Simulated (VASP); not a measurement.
The system is ScS.

```
Sc S
1.0
     0.00000    2.58300    2.58300
     2.58300    0.00000    2.58300
     2.58300    2.58300    0.00000
Sc S
1 1
Cartesian
  2.5830 2.5830 2.5830
  0.0000 0.0000 0.0000
```

| Quantity | Value |
| --- | --- |
| Program | VASP 6.6.1 |
| Task | single point |
| Functional | PBE |
| Potentials or basis | VASP PAW PBE potentials, release 64 (Sc_sv, S) |
| Cutoff | 520 eV |
| k mesh | 9 × 9 × 9 |
| Occupations | fermi-dirac, width 0.05 eV |
| Spin | no spin polarisation |

On this cell: pressure 3.4 GPa; largest force zero by symmetry; band gap on the k mesh none (metal or under the smearing width).

The same run follows on a disturbed copy (atoms moved at random, drawn with an rms of 0.05 Å):

```
Sc S
1.0
     0.00000    2.58300    2.58300
     2.58300    0.00000    2.58300
     2.58300    2.58300    0.00000
Sc S
1 1
Direct
  0.49778 0.50233 0.51503
  0.99759 0.00678 0.99349
```

What changes?

The energy (extrapolated to zero smearing) moves by +9.5 meV/atom; pressure 3.7 GPa; largest force 0.524 eV/Å; band gap on the k mesh none (metal or under the smearing width).

Forces in eV/Å, atoms in the order of the input:
```
Sc  -0.319 -0.408  0.079
S    0.319  0.408 -0.079
```

Stress tensor (GPa, compression positive):
```
 3.73 -0.07  0.02
-0.07  3.97  0.02
 0.02  0.02  3.36
```

Of two timed runs behind this (PBE single point; inputs of 2 atoms), the shorter needed 15 s of wall time and the longer 2.4 min, on one MPI rank of Intel Xeon Platinum 8488C (Sapphire Rapids). Launch command: `mpirun -np 1 vasp_std > vasp.out`. The hosts were shared with other jobs.
